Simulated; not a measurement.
Sn2Ir: phonons with LDA

Crystal: Sn2Ir.

```xyz
3
Lattice="0.0000 3.1690 3.1690 3.1690 0.0000 3.1690 3.1690 3.1690 0.0000" Properties=species:S:1:pos:R:3 pbc="T T T"
Ir    0.0000    0.0000    0.0000
Sn    4.7535    4.7535    4.7535
Sn    1.5845    1.5845    1.5845
```

```json
{
 "Program": "unnamed code",
 "Task": "phonons",
 "Functional": "LDA",
 "Potentials or basis": "built-in PAW",
 "Cutoff": "420 eV (not typed: the program's choice for these potentials)",
 "k mesh": "5 × 5 × 5",
 "Occupations": "fermi-dirac, width 0.05 eV",
 "Spin": "no spin polarisation"
}
```

```json
{
 "Band gap on the k mesh": "none (metal or under the smearing width)",
 "Highest phonon frequency at Γ": "160 cm⁻¹"
}
```

Levels at points of the mesh, in eV from the Fermi level:
```
           k point  band 21  band 22  band 23  band 24  band 25  band 26
(0.00, 0.00, 0.00)    -1.91     3.78     3.78     3.78     4.12     4.12
```

Phonon frequencies in cm⁻¹ (negative: imaginary):
| q point | frequencies |
| --- | --- |
| (0.000, 0.000, 0.000) | 0 0 0 142 142 142 160 160 160 |

Run time: 3.4 s on 2 threads of Intel(R) Xeon(R) 6975P-C (Granite Rapids) (shared host), peak memory 0.53 GiB.

 The run has no spin-orbit coupling, so splittings on Ir are missing.
